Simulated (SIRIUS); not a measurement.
## Ga2AsP under changes of volume

One of the cells (21.461 Å³/atom); the others are scaled copies at fixed shape and fractional positions:

```xyz
4
Lattice="1.9651 1.1346 6.4173 -1.9651 1.1346 6.4173 0.0000 -2.2691 6.4173" Properties=species:S:1:pos:R:3 pbc="T T T"
As    0.0000    0.0000   16.8466
Ga    0.0000    0.0000    9.5779
Ga    0.0000    0.0000    0.0471
P     0.0000    0.0000    7.2190
```

The cell comes from a database or a generator and needn't be the stable form of this composition.

* Program: SIRIUS 7.12.0
* Functional: PBEsol
* Potentials or basis: all-electron FP-LAPW
* Cutoff: 201 eV
* Basis: apw+lo standard
* k mesh: 8 × 8 × 8
* Occupations: fermi-dirac, width 0.05 eV
* Spin: no spin polarisation

```csv
volume (Å³/atom),energy over the lowest point (meV/atom),gap on the mesh (eV)
20.174,?,?
20.603,6.23,1.18
21.032,0.90,1.06
21.461,0.00,0.93
21.890,3.23,0.79
22.320,9.99,0.65
22.749,19.94,0.51
```

Task: What does the run at 20.174 Å³/atom give?

Result: Energy over the lowest point 16.61 meV/atom; gap on the mesh 1.20 eV.

Worked out: A Birch-Murnaghan fit of order 3 (a polynomial in V^(-2/3)) to the other rows has its minimum at 21.33 Å³/atom with B0 = V·E''(V) = 77 GPa and B' = 4.8 at fixed shape and positions, which overstates the stiffness. It gives 16.67 meV/atom at 20.174 Å³/atom, against the run's 16.61. A parabola through the other rows of the gap, of slope -5.42 eV per unit of ln V there, extrapolates to 1.30 eV, against the run's 1.20.

Energies are extrapolated to zero smearing.

A mesh can miss the band edges. Spin-orbit coupling on As, Ga is left out.

Cost: 7 timed runs behind this (PBEsol equation of state; inputs of 4 atoms) needed 5.6 to 6.5 min of wall time each (median 5.9 min), on 2 threads of Arm Neoverse V1. The hosts were shared with other jobs, which can slow a run.
